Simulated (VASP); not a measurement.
# Spin susceptibility from a Zeeman field: assorted systems

PBEsol, Zeeman field on the spins, VASP 6.6.1. Cutoff, mesh and other numerical settings are chosen for each system.

| System | Space group | BEXT | Spin response (muB per atom per eV) | Stoner enhancement | Spin susceptibility (1e-6 emu per mole of atoms) |
|---|---|---|---|---|---|
| Na | Im-3m | 0.005 | 0.80 | 1.63 | 26 |
| K | Im-3m | 0.005 | 1.50 | 1.86 | 49 |
| Ca | Fm-3m | 0.005 | 7.67 | 4.89 | 249 |
| Cu | I4/mmm | 0.01 | 0.33 | 1.12 | 11 |
| AlRu | Pm-3m | 0.005 | 1.65 | 2.01 | 53 |
| Rh | Fm-3m | 0.005 | 2.36 | 1.87 | 76 |
| Pd | Fm-3m | 0.01 | 29.42 | 11.83 | 953 |
| Sn | I4_1/amd | 0.01 | 0.34 | 1.14 | 11 |
| Hf | P6_3/mmc | 0.005 | 0.92 | 1.32 | 30 |
| Ir | Fm-3m | 0.005 | 1.29 | 1.44 | 42 |

Over these 10 rows, stoner enhancement rises as spin response rises (rank correlation 0.95).

Limits: Spin-orbit coupling is left out, which matters most with heavy elements; noted for Pd: the moment is large for this field, so the response needn't be linear.

## Input for Ca (Fm-3m)

INCAR.step1:
```
PREC = Accurate
ENCUT = 600
EDIFF = 1E-8
NELM = 200
ALGO = Normal
ISMEAR = -5
SIGMA = 0.1
LREAL = False
LASPH = True
LMAXMIX = 4
LORBIT = 11
LWAVE = False
LCHARG = True
GGA = PS
ISPIN = 2
MAGMOM = 1*0
NBANDS = 12
```

INCAR.step2, as INCAR.step1 but for:
```
- LCHARG = True
+ LCHARG = False
+ BEXT = -0.005
+ ICHARG = 11
```

INCAR.step3, as INCAR.step2 but for:
```
- BEXT = -0.005
+ BEXT = 0.005
```

INCAR.step4, as INCAR.step3 but for:
```
- BEXT = 0.005
- ICHARG = 11
+ BEXT = -0.005
+ ICHARG = 1
```

INCAR.step5, as INCAR.step4 but for:
```
- BEXT = -0.005
+ BEXT = 0.005
```

KPOINTS:
```
Automatic mesh
0
Gamma
  25 25 25
  0 0 0
```

POSCAR:
```
Ca
1.0
    0.0000000000      2.7942000000      2.7942000000
    2.7942000000      0.0000000000      2.7942000000
    2.7942000000      2.7942000000      0.0000000000
Ca
1
Direct
    0.0000000000      0.0000000000      0.0000000000
```

Commands (each step's output is kept before the next begins):
```
cat potpaw_PBE.64/Ca_sv/POTCAR > POTCAR
cp INCAR.step1 INCAR
mpirun -np 4 vasp_std > vasp.out
cp INCAR.step2 INCAR
mpirun -np 4 vasp_std > vasp.out
cp INCAR.step3 INCAR
mpirun -np 4 vasp_std > vasp.out
cp INCAR.step4 INCAR
mpirun -np 4 vasp_std > vasp.out
cp INCAR.step5 INCAR
mpirun -np 4 vasp_std > vasp.out
```

Cost: 10 timed runs behind this took 3.4 to 18 min of wall time each (median 11 min), on 4 MPI ranks of various AMD EPYC and Intel Xeon processors. The hosts were shared with other jobs.
